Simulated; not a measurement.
MgZnO2: an elastic constant from a strain scan

Theory: DFT PBE, scalar-relativistic, plane waves, PAW. Settings: plane waves to 420 eV, k-mesh 9×9×6 (Γ-centred), Gaussian smearing 0.05 eV. No spin polarisation. Energies are free energies at this smearing, counted from the undisturbed cell; pressure is positive in compression.

Reference structure (as given, not relaxed at this level; it stands at -0.7 GPa, and it needn't be the usual structure):

```
CELL_PARAMETERS angstrom
3.30570 0.00000 0.00000
-1.65285 2.86282 0.00000
0.00000 0.00000 5.20910
ATOMIC_POSITIONS crystal
Mg 0.33333 0.66667 0.49674
Zn 0.66667 0.33333 0.00318
O 0.33333 0.66667 0.88273
O 0.66667 0.33333 0.38934
```

The cell is strained by ε times the Voigt pattern (0, 1, 0, 0, 0, 0) (xx, yy, zz, yz, xz, xy; engineering shear) with fractional coordinates fixed. The cell holds 4 atoms in V0 = 49.30 Å³. The stress column is τ = (1/V0) dE/dε, got from the stress tensor σ (compression positive) at each point as −det(1 + εP) σ : P(1 + εP)⁻¹, with P the pattern as a tensor.

| ε | ΔE (meV/atom) | τ (GPa) |
| --- | --- | --- |
| -0.0600 | 35.730 | -17.581 |
| -0.0300 | 7.381 | -7.395 |
| 0.0000 | 0.000 | 0.673 |
| 0.0150 | 2.744 | 4.050 |
| 0.0450 | 18.876 | 9.692 |
| 0.0600 | ? | ? |

Question: Which combination of elastic constants does this scan measure, and how large is it?

Answer: For small ε, τ = τ0 + Kε with K = pᵀCp, which for this pattern is C22 in the Cartesian frame shown. The parabola through τ at ε = -0.0300, 0 and 0.0150 has slope K = 240 GPa at zero. The energies per cell, E = NΔE, of the same two points give K = 2[E(ε₊)/ε₊ − E(ε₋)/ε₋]/[(ε₊ − ε₋)V0] = 248 GPa, in agreement. These are clamped-ion values.

Question: Predict the withheld row at ε = 0.0600 from the harmonic law, and compare.

Answer: ΔE = V0(τ0 ε + Kε²/2)/N = 36.298 meV/atom and τ = 15.06 GPa. The calculation gives 31.436 meV/atom and 12.03 GPa: the energy lies 13 % below the harmonic value, as bonds soften when stretched.

Forces appear on the atoms along this scan, and letting them relax would lower the energy and soften the response.

Time and hardware: 6 of the runs behind this (PBE single point; inputs of 4 atoms) took 4.9 to 10 s of wall time each (median 9.6 s), on one thread (processor not recorded). The program was a development build.
